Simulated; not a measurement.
The elements of this relaxed crystal are hidden behind letters.

```
lattice vectors (Å)
   5.3231    0.0000    0.0000
   0.0000    5.0980    0.0000
   0.0000    0.0000    5.1281
fractional positions
X 0.9695 0.2342 0.7502
X 0.0305 0.7658 0.2502
X 0.4695 0.7658 0.7502
X 0.5305 0.2342 0.2502
Z 0.6354 0.4347 0.8952
Z 0.3646 0.5653 0.3952
Z 0.1354 0.5653 0.8952
Z 0.8646 0.4347 0.3952
Z 0.7737 0.9652 0.9985
Z 0.2263 0.0348 0.4985
Z 0.2737 0.0348 0.9985
Z 0.7263 0.9652 0.4985
```

Method: DFT PBE, scalar-relativistic, plane waves, PAW. Cutoff 420 eV, Γ-centred 4×6×6 mesh (12-atom cell), Gaussian smearing of 0.02 eV, no spin polarisation.

| Property | Result |
| --- | --- |
| Space group | Pca2_1 (No. 29) |
| Conventional cell | a = 5.323 Å, b = 5.098 Å, c = 5.128 Å |
| Volume per atom | 11.60 Å³ |
| Density | 5.88 g/cm³ |
| Energy over the elements | −3.397 eV/atom |
| Gap on the 4×6×6 mesh of the 12-atom cell | 3.86 eV |

Energies are uncorrected and count from the elements' standard states at the same level.

Q: X is a d-block element of period 5 and Z is a p-block element of period 2. Which elements are they?

A: X = Zr, Z = O, so the formula is ZrO2. Density times volume gives a mean mass of 5.88 × 11.60/1.6605 = 41.1 u per atom, and this set has 41.1 u. Among the elements that the hints allow, noble gases aside, only these give it. Zr has 7 O at 2.04–2.30 Å; O on its first site is surrounded by 3 Zr at 2.04–2.18 Å; O on its second site is surrounded by 2 Zr at 2.14 Å and 2 Zr at 2.29–2.30 Å.

Kohn–Sham gaps at this level usually fall short of measured ones. A structure relaxed within its symmetry needn't be a true minimum.

Wall times with 12 atoms in the input, where recorded: PBE single point, 11 s; PBE cell relaxation (2 runs), 88 to 92 s each. They ran on one thread of Intel Xeon Platinum 8488C (Sapphire Rapids). Launch command: `dft run input.yaml --threads 1 --pin off --max-ram 2560MiB --backend cpu --events-out ev --progress --plain --runs-dir out`. This isn't a like-for-like benchmark. The hosts were shared, and the program was a development build.
